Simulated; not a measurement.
# NbB2 (P6/mmm): how the settings move a single-point run

Question: which choices in the input matter for NbB2 (P6/mmm)?

Computed with an electronic-structure code (reference: DFT r2SCAN, scalar-relativistic, plane waves, PAW, unless a step's input says otherwise).

2 further runs of the same task are left out: 1 for a known fault of the program, 1 that didn't finish.

## (1) The starting structure

Symmetry: P6/mmm, No. 191, hexagonal system. Conventional cell: a = 3.101 Å, b = 3.101 Å, c = 3.325 Å, α = 90.00°, β = 90.00°, γ = 120.00°. Nb (site symmetry 6/mmm) has 12 B at 2.44 Å as nearest neighbours. B (site symmetry -6m2) has 3 B at 1.79 Å and 6 Nb at 2.44 Å as nearest neighbours.

As a file:

```
Nb B
1.0
     3.10123    0.00000    0.00000
    -1.55061    2.68574    0.00000
     0.00000    0.00000    3.32507
Nb B
1 2
Cartesian
  0.0000 0.0000 0.0000
  0.0000 1.7905 1.6625
  1.5506 0.8952 1.6625
```

## (2) The reference run

Contents of input.yaml:

```yaml
crystal:
  lattice:
    - [3.1012299762, 0.0, 0.0]
    - [-1.5506149881, 2.6857439424, 0.0]
    - [0.0, 0.0, 3.3250663333]
  atoms:
    - { symbol: Nb, position: [0.0, 0.0, 0.0] }
    - { symbol: B, position: [0.3333333333, 0.6666666667, 0.5] }
    - { symbol: B, position: [0.6666666667, 0.3333333333, 0.5] }
basis:
  ecutwfc: 500
  ecutrho_ratio: 4
kpoints:
  mp_grid: { grid: [12, 12, 10] }
  band_path:
    path:
      - [[0.0, 0.0, 0.0], [0.5, 0.0, 0.0], [0.33333333, 0.33333333, 0.0], [0.0, 0.0, 0.0], [0.0, 0.0, 0.5], [0.5, 0.0, 0.5], [0.33333333, 0.33333333, 0.5], [0.0, 0.0, 0.5]]
      - [[0.5, 0.0, 0.5], [0.5, 0.0, 0.0]]
      - [[0.33333333, 0.33333333, 0.5], [0.33333333, 0.33333333, 0.0]]
    npoints: 14
hamiltonian:
  xc: r2scan
scf:
  occupations: { method: gaussian, width: 0.05 }
  n_extra_bands: 12
output:
  forces: true
  stress: true
  eigenvalues: true
  populations: true
  dos: { projected: true, de: 0.02, nscf_kmesh: { grid: [18, 18, 15] } }
  bader: true
  write_density: true
  write_potential: true
  elf: true
  volumetric_format: npy
```

On the command line:

```sh
dft run input.yaml --threads 4 --pin off --max-ram 7168MiB --backend cpu --events-out ev --progress --plain --runs-dir out
```

Excerpt of the output:

```text
[...]
Basis set: ecut = 500 eV, 721 PW (Γ), exchange–correlation on 96×96×100 points (64 copies of the dense FFT grid, shifted against one another)
[...]
k-points: 114 of 1440
[...]
SCF iter   1: F=—  HF=-4878.964980 eV  |F-HF|=—  |Δ(HF+E_count)|=         —  Δρ=7.35e-3  dr2=7.66e-3  dr2_τ=2.71e-1  ethr=1.77e-3  ⟨swp⟩=5.7  Hψ=13041  notcnv=0  defer=73
preconditioner: auto → none  [metal: Δε(μ)=0.016 eV  Ē_g=16.796 eV  σ=0.050 eV  W_gap=0.17  n_scr=8 (ndim 8)  ℏωp=23.4 eV  f_vac=0.000  D(μ)=1.78/eV (n_scr^D=20)  sad-step TF]
SCF iter   2: F=—  HF=-4879.004037 eV  |F-HF|=—  |Δ(HF+E_count)|=   3.91e-2  Δρ=4.92e-3  dr2=3.08e-3  dr2_τ=1.65e-4  ethr=4.03e-5  ⟨swp⟩=2.0  Hψ=4876  notcnv=0  defer=596
[...]
SCF iter   6: F=—  HF=-4879.003877 eV  |F-HF|=—  |Δ(HF+E_count)|=   1.61e-6  Δρ=3.54e-5  dr2=1.67e-7  dr2_τ=2.50e-8  ethr=1.87e-8  ⟨swp⟩=2.5  Hψ=2672  notcnv=0  defer=596
SCF iter   7: F=-4879.003877 eV  HF=-4879.003877 eV  |F-HF|=6.66e-9  |Δ(HF+E_count)|=   7.20e-8  Δρ=5.67e-6  dr2=4.18e-9  dr2_τ=1.22e-9  ethr=5.26e-10  ⟨swp⟩=11.5  Hψ=14769  notcnv=0
[...]
SCF converged after 7 iterations
Free energy (F): -4879.003877 eV
[...]
E sigma→0 (E₀):  -4879.002727 eV
[...]
Fermi energy:    18.610895 eV
[...]
  P = ⅓ Tr σ = -0.0073 GPa (-0.073 kbar)
[...]
```

Wall time 9.2 s (4 threads of Arm Neoverse V2, shared host); peak memory 0.43 GiB.

## (3) Variant: dispersion d4, dr2_threshold 1.0e-09

Contents of input.yaml:

```yaml
crystal:
  lattice:
    - [3.101229976219, 0.0, 0.0]
    - [-1.55061498811, 2.685743942384, 0.0]
    - [0.0, 0.0, 3.3250663333]
  atoms:
    - { symbol: Nb, position: [0.0, 0.0, 0.0] }
    - { symbol: B, position: [0.3333333333333, 0.6666666666667, 0.5] }
    - { symbol: B, position: [0.6666666666667, 0.3333333333333, 0.5] }
basis:
  ecutwfc: 500
  ecutrho_ratio: 4
kpoints:
  mp_grid: { grid: [12, 12, 10] }
hamiltonian:
  xc: r2scan
  dispersion: d4
scf:
  occupations: { method: gaussian, width: 0.05 }
  convergence: { dr2_threshold: 1.0e-09 }
output:
  forces: true
  stress: true
  write_density: true
  write_potential: true
  elf: true
  volumetric_format: npy
```

On the command line:

```sh
dft run input.yaml --threads 4 --pin off --max-ram 7168MiB --backend cpu --events-out ev --progress --plain --runs-dir out
```

Output (excerpt; [...] marks lines left out):

```text
Warning: output.stress: scf.convergence.dr2_threshold = 1e-9 eV is looser than the 3e-10 eV advised for a printed stress (1e-10 eV for each atom of the cell: 3). What an SCF threshold leaves in a stress goes as its square root, and in the free energy as the threshold itself, and one [...]
Warning: RAYON_NUM_THREADS=4 ignored (pool sized by the plan → 4); use --threads N
[...]
Pseudopotentials: kind: paw
Pseudopotential: Nb, paw, valence charge 13, recommended cutoff 500 eV (meta_gga), Nb.paw
Pseudopotential: B, paw, valence charge 3, recommended cutoff 500 eV (meta_gga), B.paw
Functional definition: r2SCAN
[...]
Crystal: 3 atoms, lattice volume = 27.695 Å³
Basis set: ecut = 500 eV, 721 PW (Γ), exchange–correlation on 96×96×100 points (64 copies of the dense FFT grid, shifted against one another)
Bands: 14, of which v1, the nominal top of the filled ones, is band 10 counted from 1 (9 counted from 0)
Symmetry: 24 space group operations
Space group: P6/mmm (ITA 191), of the structure as read, at distance tolerance 3.0e-5 Å
k-points: 114 of 1440
[...]
SCF iter   1: F=—  HF=-4879.386167 eV  |F-HF|=—  |Δ(HF+E_count)|=         —  Δρ=7.40e-3  dr2=7.85e-3  dr2_τ=2.71e-1  ethr=1.77e-3  ⟨swp⟩=5.9  Hψ=9162  notcnv=0
[...]
SCF iter   8: F=-4879.425092 eV  HF=-4879.425092 eV  |F-HF|=1.62e-10  |Δ(HF+E_count)|=   1.03e-8  Δρ=1.66e-6  dr2=4.86e-10  dr2_τ=2.75e-10  ethr=5.26e-12  ⟨swp⟩=9.3  Hψ=8607  notcnv=0
[...]
SCF converged after 8 iterations
Free energy (F): -4879.425092 eV
[...]
E sigma→0 (E₀):  -4879.423942 eV
Entropy (-TS):   -0.002299 eV (-0.766 meV/atom)
Fermi energy:    18.610882 eV
[...]
--- Forces (eV/Å), atoms counted from 1 ---
  atom   1  Nb    -0.00000000     0.00000000     0.00000000
  atom   2  B     -0.00000000    -0.00000000     0.00000000
  atom   3  B      0.00000000     0.00000000     0.00000000
[...]
--- Stress (GPa, compression-positive) ---
       -2.441317       0.000000       0.000000
        0.000000      -2.441317      -0.000000
        0.000000      -0.000000      -2.964601
  P = ⅓ Tr σ = -2.6157 GPa (-26.157 kbar)
--- Band table (eV; the first three rows and the last of 114) ---
  k-point 0: bands = ["-39.1215", "-14.5880", "-14.1197", "-14.1197", "3.3131", "14.0502", "14.0502", "14.1297", "15.1245", "19.8830", "19.8830", "21.8657", "21.8657", "22.9832"]
[...]
```

Run time: 2.2 s. Hardware: 4 threads of Arm Neoverse V2, shared host; peak memory 0.41 GiB.

The energy moves by -140.4 meV/atom, nearly all of it the dispersion term itself (-140.4 meV/atom); that offset belongs to the model and is no gain or loss of stability; the pressure goes from 0.0 to -2.6 GPa.

## (4) Changed: dispersion d3bjatm

Contents of input.yaml:

```yaml
crystal:
  lattice:
    - [3.101229976219, 0.0, 0.0]
    - [-1.55061498811, 2.685743942384, 0.0]
    - [0.0, 0.0, 3.3250663333]
  atoms:
    - { symbol: Nb, position: [0.0, 0.0, 0.0] }
    - { symbol: B, position: [0.3333333333333, 0.6666666666667, 0.5] }
    - { symbol: B, position: [0.6666666666667, 0.3333333333333, 0.5] }
basis:
  ecutwfc: 500
  ecutrho_ratio: 4
kpoints:
  mp_grid: { grid: [12, 12, 10] }
hamiltonian:
  xc: r2scan
  dispersion: d3bjatm
scf:
  occupations: { method: gaussian, width: 0.05 }
output:
  forces: true
  stress: true
```

On the command line:

```sh
dft run input.yaml --threads 4 --pin off --max-ram 7168MiB --backend cpu --events-out ev --progress --plain --runs-dir out
```

Output (excerpt; [...] marks lines left out):

```text
Warning: RAYON_NUM_THREADS=4 ignored (pool sized by the plan → 4); use --threads N
[...]
Pseudopotentials: kind: paw
Pseudopotential: Nb, paw, valence charge 13, recommended cutoff 500 eV (meta_gga), Nb.paw
Pseudopotential: B, paw, valence charge 3, recommended cutoff 500 eV (meta_gga), B.paw
Functional definition: r2SCAN
[...]
Crystal: 3 atoms, lattice volume = 27.695 Å³
Basis set: ecut = 500 eV, 721 PW (Γ), exchange–correlation on 96×96×100 points (64 copies of the dense FFT grid, shifted against one another)
Bands: 14, of which v1, the nominal top of the filled ones, is band 10 counted from 1 (9 counted from 0)
Symmetry: 24 space group operations
Space group: P6/mmm (ITA 191), of the structure as read, at distance tolerance 3.0e-5 Å
k-points: 114 of 1440
[...]
SCF iter   1: F=—  HF=-4879.459023 eV  |F-HF|=—  |Δ(HF+E_count)|=         —  Δρ=7.40e-3  dr2=7.85e-3  dr2_τ=2.71e-1  ethr=1.77e-3  ⟨swp⟩=5.9  Hψ=9162  notcnv=0
[...]
SCF iter   7: F=-4879.497949 eV  HF=-4879.497949 eV  |F-HF|=7.46e-9  |Δ(HF+E_count)|=   8.37e-8  Δρ=6.94e-6  dr2=6.26e-9  dr2_τ=2.07e-9  ethr=5.26e-10  ⟨swp⟩=4.1  Hψ=5143  notcnv=0
[...]
SCF converged after 7 iterations
Free energy (F): -4879.497949 eV
[...]
E sigma→0 (E₀):  -4879.496799 eV
Entropy (-TS):   -0.002299 eV (-0.766 meV/atom)
Fermi energy:    18.610900 eV
[...]
--- Forces (eV/Å), atoms counted from 1 ---
  atom   1  Nb     0.00000000    -0.00000000     0.00000000
  atom   2  B     -0.00000000    -0.00000000     0.00000000
  atom   3  B      0.00000000     0.00000000     0.00000000
[...]
--- Stress (GPa, compression-positive) ---
       -2.144083       0.000000       0.000000
        0.000000      -2.144083      -0.000000
        0.000000      -0.000000      -2.073339
  P = ⅓ Tr σ = -2.1205 GPa (-21.205 kbar)
```

Run time: 1.7 s. Hardware: 4 threads of Arm Neoverse V2, shared host; peak memory 0.4 GiB.

The energy moves by -164.7 meV/atom, nearly all of it the dispersion term itself (-164.7 meV/atom); that offset belongs to the model and is no gain or loss of stability; the pressure goes from 0.0 to -2.1 GPa.

## (5) Changing settings: mp_grid.grid [15, 15, 12], xc lda

Contents of input.yaml:

```yaml
crystal:
  lattice:
    - [3.101229976219, 0.0, 0.0]
    - [-1.55061498811, 2.685743942384, 0.0]
    - [0.0, 0.0, 3.3250663333]
  atoms:
    - { symbol: Nb, position: [0.0, 0.0, 0.0] }
    - { symbol: B, position: [0.3333333333333, 0.6666666666667, 0.5] }
    - { symbol: B, position: [0.6666666666667, 0.3333333333333, 0.5] }
basis:
  ecutwfc: 500
  ecutrho_ratio: 4
kpoints:
  mp_grid: { grid: [15, 15, 12] }
hamiltonian:
  xc: lda
scf:
  occupations: { method: gaussian, width: 0.05 }
output:
  forces: true
  stress: true
```

On the command line:

```sh
dft run input.yaml --threads 4 --pin off --max-ram 7168MiB --backend cpu --events-out ev --progress --plain --runs-dir out
```

Output (excerpt; [...] marks lines left out):

```text
Warning: RAYON_NUM_THREADS=4 ignored (pool sized by the plan → 4); use --threads N
[...]
Pseudopotentials: kind: paw
Pseudopotential: Nb, paw, valence charge 13, recommended cutoff 420 eV (normal), Nb.paw
Pseudopotential: B, paw, valence charge 3, recommended cutoff 420 eV (normal), B.paw
Functional definition: SPW92
[...]
Crystal: 3 atoms, lattice volume = 27.695 Å³
Basis set: ecut = 500 eV, 721 PW (Γ)
Bands: 14, of which v1, the nominal top of the filled ones, is band 10 counted from 1 (9 counted from 0)
Symmetry: 24 space group operations
Space group: P6/mmm (ITA 191), of the structure as read, at distance tolerance 3.0e-5 Å
k-points: 189 of 2700
[...]
SCF iter   1: F=—  HF=-4744.475767 eV  |F-HF|=—  |Δ(HF+E_count)|=         —  Δρ=5.79e-3  dr2=5.12e-3  ethr=1.77e-3  ⟨swp⟩=5.9  Hψ=14552  notcnv=0
[...]
SCF iter   6: F=-4744.474303 eV  HF=-4744.474303 eV  |F-HF|=8.59e-10  |Δ(HF+E_count)|=   1.68e-9  Δρ=2.51e-6  dr2=1.34e-9  ethr=6.11e-11  ⟨swp⟩=2.0  Hψ=9292  notcnv=0
[...]
SCF converged after 6 iterations
Free energy (F): -4744.474303 eV
[...]
E sigma→0 (E₀):  -4744.473885 eV
Entropy (-TS):   -0.000837 eV (-0.279 meV/atom)
Fermi energy:    18.187342 eV
[...]
--- Forces (eV/Å), atoms counted from 1 ---
  atom   1  Nb     0.00000000     0.00000000     0.00000000
  atom   2  B     -0.00000000    -0.00000000     0.00000000
  atom   3  B      0.00000000     0.00000000     0.00000000
[...]
--- Stress (GPa, compression-positive) ---
       -9.246884       0.000000       0.000000
        0.000000      -9.246884      -0.000000
        0.000000      -0.000000     -10.007164
  P = ⅓ Tr σ = -9.5003 GPa (-95.003 kbar)
```

Wall time 1.3 s (4 threads of Arm Neoverse V2, shared host); peak memory 0.36 GiB.

Total energies don't compare across a change of functional; the pressure goes from 0.0 to -9.5 GPa. The k-point mesh changed too.

## (6) Side by side

| run | ending | energy change | pressure (GPa) | gap (eV) | force (eV/Å) | cycles | time |
| --- | --- | --- | --- | --- | --- | --- | --- |
| reference | converged | 0 | 0.0 | 0.00 | 0.00 | 7 | 9.2 s |
| 1: dispersion d4, dr2_threshold 1.0e-09 | converged | -140.4 meV/atom (offset of the dispersion model) | -2.6 | 0.00 | 0.00 | 8 | 2.2 s |
| 2: dispersion d3bjatm | converged | -164.7 meV/atom (offset of the dispersion model) | -2.1 | 0.00 | 0.00 | 7 | 1.7 s |
| 3: mp_grid.grid [15, 15, 12], xc lda | converged | not comparable | -9.5 | 0.00 | 0.00 | 6 | 1.3 s |

Times don't compare one to one where runs were asked for different outputs or read a saved state (see the inputs); cycles may leave out searches for a lower state.

Residual by cycle in the longest SCF loop of each run; runs are numbered as in the table. The quantity is the density residual dr2, in eV.

| cycle | reference | run 1 | run 2 | run 3 |
| --- | --- | --- | --- | --- |
| 1 | 0.00766 | 0.00785 | 0.00785 | 0.00512 |
| 2 | 0.00308 | 0.00304 | 0.00304 | 0.00249 |
| 3 | 0.00264 | 0.00265 | 0.00265 | 2.2e-5 |
| 4 | 5.8e-5 | 4.7e-5 | 4.7e-5 | 2.8e-6 |
| 5 | 3.5e-6 | 3.6e-6 | 3.6e-6 | 1.2e-8 |
| 6 | 1.7e-7 | 2.3e-7 | 2.3e-7 | 1.3e-9 |
| 7 | 4.2e-9 | 6.3e-9 | 6.3e-9 | - |
| 8 | - | 4.9e-10 | - | - |

**Reading.** The pressure spans -9.5 to 0.0 GPa over the reference and the converged variants.
